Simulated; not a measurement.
# Bi2Te2Se (R-3m): further runs, part 2 of 2

The steps go on from the part before.

### Step 3. Relaxation of cell and atoms, BLYP+D4

Input file input.yaml:

```yaml
crystal:
  lattice:
    - [2.1609687617, 1.2476358963, 10.5855712543]
    - [-2.1609687617, 1.2476358963, 10.5855712543]
    - [0.0, -2.4952717926, 10.5855712543]
  atoms:
    - { symbol: Bi, position: [0.39172124, 0.39172124, 0.39172124] }
    - { symbol: Bi, position: [0.60827876, 0.60827876, 0.60827876] }
    - { symbol: Te, position: [0.78040487, 0.78040487, 0.78040487] }
    - { symbol: Te, position: [0.21959513, 0.21959513, 0.21959513] }
    - { symbol: Se, position: [0.0, 0.0, 0.0] }
hamiltonian:
  xc: blyp
  pseudopotentials: { kind: paw }
  dispersion: d4
kpoints:
  mp_grid: { grid: [7, 7, 7] }
scf:
  occupations: { method: fermi_dirac, width: 0.05 }
output:
  forces: true
  stress: true
  write_density: true
  write_potential: true
  elf: true
  volumetric_format: npy
relax:
  f_tol: 0.01
  max_steps: 40
  cell: { stress_tol: 0.05 }
```

Potentials or basis: built-in PAW.

On the command line:

```
> dft run input.yaml --threads 2 --pin off --max-ram 5632MiB --backend cpu --events-out ev --progress --plain --runs-dir out
```

What it wrote:

```text
Warning: RAYON_NUM_THREADS=2 ignored (pool sized by the plan → 2); use --threads N
basis.fft_grid_basis auto: the FFT boxes are laid along the combinations [[1, -1, 0], [0, 1, 0], [0, -1, 1]] of the cell's own vectors, 4.322, 10.876 and 4.322 Å long. The dense box has 30×75×30 points. Along the cell's own vectors, as sized, it would have 75×75×75, 6.25 times as many. Of the 12 symmetry operations that the crystal satisfies within crystal.symmetry.tolerance (time reversal apart; of a slab, those that keep its plane) the dense box along the cell's own vectors carries 12, and the one as laid loses 8 of those. basis.fft_grid_basis: typed keeps the cell's own vectors: state it where this run's energies or levels are differenced outside the engine with another run's, or held beside a run that keeps those vectors. Those combinations have planes normal to reciprocal vector 3, as the cell's own vectors have. Each planar average written beside output.write_density, output.write_potential has a row for each plane of the box: 30. The volumetric files lie along those combinations, not along the cell's own vectors: a cube or XSF file states them, and fields.json those of NumPy files.
Engine: dft, x86_64-unknown-linux-gnu
Pseudopotentials: kind: paw
Pseudopotential: Bi, paw, valence charge 15, recommended cutoff 420 eV (normal), Bi.paw
Pseudopotential: Te, paw, valence charge 16, recommended cutoff 420 eV (normal), Te.paw
Pseudopotential: Se, paw, valence charge 16, recommended cutoff 420 eV (normal), Se.paw
Functional definition: BLYP
  parameter beta = 0.0042
  parameter a = 0.04918
  parameter b = 0.132
  parameter c = 0.2533
  parameter d = 0.349
  exchange = b88_x(beta = beta)
  correlation = lyp_c(a = a, b = b, c = c, d = d)
Crystal: 5 atoms, lattice volume = 171.239 Å³
Basis set: ecut = 420 eV, 3335 PW (Γ), FFT grids on a1−a2, a2, −a2+a3, exchange–correlation on 60×150×60 points (8 copies of the dense FFT grid, shifted against one another)
Bands: 47, of which v1, the nominal top of the filled ones, is band 39 counted from 1 (38 counted from 0)
Symmetry: 12 space group operations
Space group: R-3m (ITA 166), of the structure as read, at distance tolerance 5.6e-5 Å
k-points: 44 of 343
Non-local potential: Bi, projectors of the file, l = 0: 2, l = 1: 2, l = 2: 2, l = 3: 2
Non-local potential: Te, projectors of the file, l = 0: 2, l = 1: 2, l = 2: 2, l = 3: 2
Non-local potential: Se, projectors of the file, l = 0: 2, l = 1: 2, l = 2: 3, l = 3: 1
PAW form: soft (Blöchl's): semilocal exchange-correlation on the pseudo side does not see the compensation charge
PAW frozen core: Bi, regenerated for the run's functional, and the local potential with it (the file was generated under x = pbe(κ = 0.804, μ = 0.2195149727645171), c = pbe(β = 0.06672455060314922))
PAW frozen core: Te, regenerated for the run's functional, and the local potential with it (the file was generated under x = pbe(κ = 0.804, μ = 0.2195149727645171), c = pbe(β = 0.06672455060314922))
PAW frozen core: Se, regenerated for the run's functional, and the local potential with it (the file was generated under x = pbe(κ = 0.804, μ = 0.2195149727645171), c = pbe(β = 0.06672455060314922))
PAW one-centre angular grid: Bi, 590 points (default); XC on 64 Gauss nodes
PAW one-centre angular grid: Te, 590 points (default); XC on 64 Gauss nodes
PAW one-centre angular grid: Se, 590 points (default); XC on 64 Gauss nodes
Initial density: superposition of atomic densities (neutral atoms: chi_scale 0, normalization atom), corrected by the library's trained network
Initial wavefunctions: pseudopotential atomic-orbital guess
Functional: x = b88, c = lyp
[... 63 lines left out ...]
basis re-selected at this cell: Δ(F+E_penalty+E_count) = +1.459e-3 eV, ΔP = -0.003 GPa vs the last step (what re-selecting the basis moved, of the pressure what is left beyond the Pulay correction that the steps carried, after the strain that the cell walked since its last selection, with what the two solves' SCF thresholds leave and, on support functions, any second-order correction that the steps lacked; it is no measure of the basis error at this ecutwfc). The dense FFT grid was sized anew with the basis: this SCF ran on 30×72×30 points, the steps before it on 30×75×30, so part of this shift can come from that change (see relax.cell in the input reference). This SCF's stress stands 2.40e-2 GPa from its target on what of the cell is left free (relax.cell.stress_tol is 5.00e-2 GPa) and its largest allowed force component is 8.42e-3 eV/Å (relax.f_tol is 1.00e-2 eV/Å): within both
SCF converged after 7 iterations
Free energy (F): -44330.836443 eV
Harris-Foulkes:  -44330.836443 eV  (|F-HF|=7.28e-12)
Internal energy: -44330.836073 eV  (E = F + TS)
E sigma→0 (E₀):  -44330.836258 eV
Entropy (-TS):   -0.000370 eV (-0.074 meV/atom)
Fermi energy:    9.452436 eV
--- Per-component energies (eV) ---
  E_band       = -1089.792008
  E_kinetic    = 1087.833487
  E_local      = -8279.701945  (includes V_loc(G=0)·N_el)
  E_nonlocal   = -108.119677
  E_hartree    = 3947.086630
  E_xc         = -648.182727
  E_vxc        = -584.211881  (∫ρ·V_xc dr)
  E_paw        = -32672.692842  (= ΣΔE_a)
  E_vpaw       = -1099.763136  (= ΣTr[D̂ρ^β])
  E_aug_tail   = -0.002016  (compensation charges beyond the density's cutoff)
  E_ewald      = -7652.700715
  E_disp       = -4.392663  (pairwise vdW)
  E_core_change = 0.036396  (= ΣΔE_core)
  E_smearing   = -0.000370  (= −TS)
  E_closure    = -0.000000  (closes the sum)
  Σ components = -44330.836443   (vs F -44330.836443, Δ=0.00e0)
--- Forces (eV/Å), atoms counted from 1 ---
  atom   1  Bi    -0.00000000    -0.00000000     0.00370613
  atom   2  Bi     0.00000000     0.00000000    -0.00370613
  atom   3  Te    -0.00000000    -0.00000000     0.00841863
  atom   4  Te     0.00000000     0.00000000    -0.00841863
  atom   5  Se     0.00000000     0.00000000    -0.00000000
  max |Σ_I F_I| component: 2.31e-18 eV/Å
--- Stress (GPa, compression-positive) ---
        0.019240       0.000000      -0.000000
        0.000000       0.019240      -0.000000
       -0.000000      -0.000000       0.023989
  P = ⅓ Tr σ = 0.0208 GPa (0.208 kbar)
--- Band table (eV; the first three rows and the last of 44) ---
  k-point 0: bands = ["-37.8954", "-37.8938", "-37.8938", "-37.8825", "-37.8825", "-27.1139", "-27.1139", "-27.1084", "-27.1077", "-27.1077", "-27.1074", "-27.1063", "-27.1063", "-27.1047", "-27.1047", "-13.7654", "-13.7654", "-13.7629", "-13.7629", "-13.7533", "-13.7516", "-13.7513", "-13.7513", "-13.7471", "-13.7471", "-4.4625", "-3.2170", "-2.6170", "0.4542", "0.4924", "7.0572", "7.3221", "7.3221", "7.4416", "7.8855", "7.8855", "8.4682", "8.4682", "9.3909", "9.5103", "10.2364", "10.2364", "11.3534", "11.6317", "11.6317", "15.2454", "15.2879"]
  k-point 1: bands = ["-37.8954", "-37.8938", "-37.8938", "-37.8825", "-37.8825", "-27.1139", "-27.1138", "-27.1085", "-27.1081", "-27.1077", "-27.1068", "-27.1063", "-27.1060", "-27.1047", "-27.1046", "-13.7671", "-13.7642", "-13.7629", "-13.7606", "-13.7533", "-13.7519", "-13.7515", "-13.7497", "-13.7480", "-13.7469", "-4.3070", "-3.0672", "-2.5098", "0.2115", "0.4287", "6.2902", "6.5363", "6.9244", "7.0580", "7.9009", "8.0462", "8.1526", "8.4219", "8.5995", "10.5357", "10.8847", "10.9758", "11.3521", "11.5564", "11.9263", "14.3685", "15.0091"]
  k-point 2: bands = ["-37.8954", "-37.8938", "-37.8938", "-37.8825", "-37.8824", "-27.1138", "-27.1134", "-27.1096", "-27.1077", "-27.1076", "-27.1066", "-27.1059", "-27.1054", "-27.1047", "-27.1044", "-13.7721", "-13.7679", "-13.7589", "-13.7564", "-13.7562", "-13.7521", "-13.7498", "-13.7472", "-13.7458", "-13.7449", "-3.8766", "-2.6700", "-2.2268", "-0.3854", "0.0897", "5.2034", "5.9322", "6.1943", "6.4171", "7.1907", "7.2187", "8.3220", "8.3398", "8.7144", "10.3488", "11.0103", "11.2344", "11.9852", "12.2087", "13.2398", "13.6196", "15.5177"]
  k-point 43: bands = ["-37.8954", "-37.8938", "-37.8938", "-37.8825", "-37.8825", "-27.1139", "-27.1138", "-27.1085", "-27.1081", "-27.1077", "-27.1068", "-27.1063", "-27.1061", "-27.1047", "-27.1046", "-13.7671", "-13.7642", "-13.7629", "-13.7606", "-13.7533", "-13.7519", "-13.7515", "-13.7498", "-13.7480", "-13.7469", "-4.2710", "-3.3001", "-2.1749", "-0.3031", "0.8157", "6.2043", "6.7875", "6.9790", "7.0879", "7.5982", "7.5986", "8.3525", "8.5007", "9.0919", "10.0799", "10.5567", "10.8982", "11.6659", "11.8015", "12.0516", "14.7234", "15.2255"]
--- Relaxed structure (4 steps of the walk, 4 accepted, 1 SCFs on fresh bases) ---
  F+E_penalty+E_count = -44330.83644263 eV   max|allowed force component| = 8.419e-3 eV/Å   (the final SCF, on the basis selected at the relaxed cell)
  cell:  # Å, volume = 163.0408 Å³
    - [2.172803259116408, 1.254468546546954, 9.969302901171442]
    - [-2.172803259116408, 1.254468546546954, 9.969302901171442]
    - [-1.433417648778665e-34, -2.508937093093908, 9.969302901171442]
  atoms:
    - { symbol: Bi, position: [0.3950297080238622, 0.3950297080238622, 0.3950297080238622] }
    - { symbol: Bi, position: [0.6049702919761376, 0.6049702919761376, 0.6049702919761376] }
    - { symbol: Te, position: [0.7874494557223151, 0.7874494557223151, 0.7874494557223151] }
    - { symbol: Te, position: [0.21255054427768458, 0.21255054427768458, 0.21255054427768458] }
    - { symbol: Se, position: [1.6387622682830074e-19, 1.6387622682830064e-19, 1.6387622682830083e-19] }
```

It took 2.5 min on 2 threads of Intel Xeon at 2.50GHz (Skylake/Cascade Lake), shared host; peak memory 0.68 GiB.

What came out:

| Quantity | Value |
| --- | --- |
| Free energy | -44330.8364 eV |
| Relaxed volume | 32.61 Å³/atom |
| Relaxed cell | a = 10.280 Å, b = 10.280 Å, c = 10.280 Å, α = 24.40°, β = 24.40°, γ = 24.40° |
| Space group after relaxing (to 0.05 Å) | R-3m (No. 166) |
| Energy gained by relaxing | 17.6 meV/atom |
| Ionic steps | 5 |
| Pressure after relaxing | 0.0 GPa |
| Largest force after relaxing | 0.008 eV/Å |
| Band gap on the k mesh | 0.12 eV, direct |

Forces in eV/Å, atoms in the order of the input:
```
Bi   0.000  0.000  0.004
Bi   0.000  0.000 -0.004
Te   0.000  0.000  0.008
Te   0.000  0.000 -0.008
Se   0.000  0.000  0.000
```

The path:
```csv
step,energy change (eV),largest force (eV/Å),volume (Å³)
1,0.0000,0.3258,171.24
2,-0.0582,0.1958,165.59
3,-0.0846,0.1033,163.46
4,-0.0897,0.0084,163.04
5,-0.0882,0.0084,163.04
```

Final structure:
```cif
data_structure
_symmetry_space_group_name_H-M 'P 1'
_symmetry_Int_Tables_number 1
_cell_length_a 10.2802
_cell_length_b 10.2802
_cell_length_c 10.2802
_cell_angle_alpha 24.404
_cell_angle_beta 24.404
_cell_angle_gamma 24.404
_cell_volume 163.04
loop_
_atom_site_label
_atom_site_type_symbol
_atom_site_fract_x
_atom_site_fract_y
_atom_site_fract_z
_atom_site_occupancy
Bi1 Bi 0.39503 0.39503 0.39503 1
Bi2 Bi 0.60497 0.60497 0.60497 1
Te1 Te 0.78745 0.78745 0.78745 1
Te2 Te 0.21255 0.21255 0.21255 1
Se1 Se 0.00000 0.00000 0.00000 1
```

Caveat: odd divisions of the mesh miss points on the zone boundary, where band edges often lie, so the gap on the mesh can be too wide; the plane-wave basis is chosen anew once the cell has moved, so the energies of steps on either side of that aren't comparable; spin-orbit coupling is left out, which as a rule narrows the gap of such compounds by several tenths of an eV; the PAW data sets come from PBE, with cores solved anew for the run's functional, which leaves a small shift of forces and pressure. As with any semilocal functional, this BLYP gap is likely too small.

### Step 4. Single point, PBE

input.yaml, as its differences from that of step 3:

```diff
@@ -12,5 +12,4 @@
 hamiltonian:
-  xc: blyp
+  xc: pbe
   pseudopotentials: { kind: paw }
-  dispersion: d4
 kpoints:
@@ -18,3 +17,3 @@
 scf:
-  occupations: { method: fermi_dirac, width: 0.05 }
+  occupations: { method: gaussian, width: 0.015 }
 output:
@@ -22,9 +21,2 @@
   stress: true
-  write_density: true
-  write_potential: true
-  elf: true
-  volumetric_format: npy
-relax:
-  f_tol: 0.01
-  max_steps: 40
-  cell: { stress_tol: 0.05 }
+  eigenvalues: true
```

On the command line:

```
> dft run input.yaml --threads 2 --pin off --max-ram 5632MiB --backend cpu --events-out ev --progress --plain --runs-dir out
```

Wall time 28 s (2 threads of Intel Xeon at 2.50GHz (Skylake/Cascade Lake), shared host); peak memory 0.63 GiB.

The run converged. Its results:

| Item | Value |
| --- | --- |
| Free energy | -44223.6154 eV |
| Pressure | 0.9 GPa |
| Largest force | 0.139 eV/Å |
| Band gap on the k mesh | 0.47 eV, direct |

Forces on the atoms (eV/Å):
```
Bi   0.000  0.000 -0.050
Bi   0.000  0.000  0.050
Te   0.000  0.000  0.139
Te   0.000  0.000 -0.139
Se   0.000  0.000  0.000
```

Levels at points of the mesh, in eV from the valence-band top:
| k point | band 36 | band 37 | band 38 | band 39 | band 40 | band 41 | band 42 | band 43 |
| --- | --- | --- | --- | --- | --- | --- | --- | --- |
| (0.00, 0.00, 0.00) | -1.01 | -0.62 | -0.62 | 0.00 | 0.47 | 1.40 | 1.40 | 2.22 |

Caveat: odd divisions of the mesh miss points on the zone boundary, where band edges often lie, so the gap on the mesh can be too wide; spin-orbit coupling is left out, which as a rule narrows the gap of such compounds by several tenths of an eV.

### Step 5. Summary

```tsv
task	level	cell	smearing	gap on the mesh (eV)	pressure (GPa)	relaxed volume (Å³/atom)	largest force (eV/Å)
relaxation of cell and atoms	BLYP+D3(BJ)	relaxed	fermi-dirac 0.05 eV	-	0.0	31.93	0.01
relaxation of cell and atoms	BLYP+D4	relaxed	fermi-dirac 0.05 eV	0.12	0.0	32.61	0.01
single point	PBE	as given	gaussian 0.015 eV	0.47	0.9	-	0.14
```

Alike in all rows: potentials or basis built-in PAW; no spin polarisation; k mesh 7 × 7 × 7; cutoff (eV) 420.

Caveats: the plane-wave basis is chosen anew once the cell has moved, so the energies of steps on either side of that aren't comparable (some runs); the PAW data sets come from PBE, with cores solved anew for the run's functional, which leaves a small shift of forces and pressure (some runs); odd divisions of the mesh miss points on the zone boundary, where band edges often lie, so the gap on the mesh can be too wide (some runs); spin-orbit coupling is left out, which as a rule narrows the gap of such compounds by several tenths of an eV (some runs); spin-orbit coupling is left out, which moves the levels of the heavy elements (some runs).

Total energies depend on the potentials used, so only differences within one code and one set of settings carry meaning.
